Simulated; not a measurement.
The system is MnBr2.

```
CELL_PARAMETERS angstrom
3.82000 0.00000 0.00000
-1.91000 3.30822 0.00000
0.00000 0.00000 6.19000
ATOMIC_POSITIONS crystal
Br 0.66667 0.33333 0.75000
Br 0.33333 0.66667 0.25000
Mn 0.00000 0.00000 0.00000
```

Base run:

| Item | Value |
| --- | --- |
| Program | unnamed code |
| Functional | PBEsol |
| Potentials or basis | all-electron LAPW, scalar-relativistic |
| Cutoff | 216 eV (chosen from the basis error) |
| Basis error allowed | 0.002 eV/atom |
| k mesh | 8 × 8 × 5 |
| Occupations | fermi-dirac, width 0.05 eV |
| Spin | collinear spin, ferromagnetic start |
| Starting moments | [0.0, 0.0, 4.0] μB |
| Hubbard terms | Mn d U = 6 eV |

Its results: band gap on the k mesh 3.29 eV, indirect (least direct gap 3.43 eV); pressure 1.2 GPa; net moment 5.00 μB per cell; site moments Br +0.04; Mn +4.74 μB; largest force 0.067 eV/Å.

Problem. The run is repeated on the same cell with these changes: hubbard terms from Mn d U = 6 eV to none. What comes out?

Solution. Band gap on the k mesh 1.36 eV, indirect (least direct gap 1.44 eV); pressure -1.4 GPa; net moment 5.00 μB per cell; site moments Br +0.12; Mn +4.55 μB; largest force 0.399 eV/Å.

The U term pushes filled and empty states of the shell apart.

Caveats: an odd mesh through Γ misses points on the zone boundary, where band edges often lie; the cell's inner coordinates are idealised or old, which leaves forces on the atoms; this functional lacks dispersion, which binds the layers, so the pressure and a relaxed spacing across them are unreliable; the density of states is complete only up to the lowest level of the last band computed; the magnetic state may not be the lowest (some runs); U is the effective U less J, on atomic orbitals that reach past the spheres (some runs).

Run times: of two timed runs behind this (inputs of 3 atoms), the shorter took 14 s of wall time and the longer 17 s, on 4 threads of Arm Neoverse V1. Launch command: `dft run input.yaml --threads 4 --pin off --max-ram 12288MiB --backend cpu --events-out ev --progress --plain --runs-dir out`. The hosts were shared, and the program was a development build.
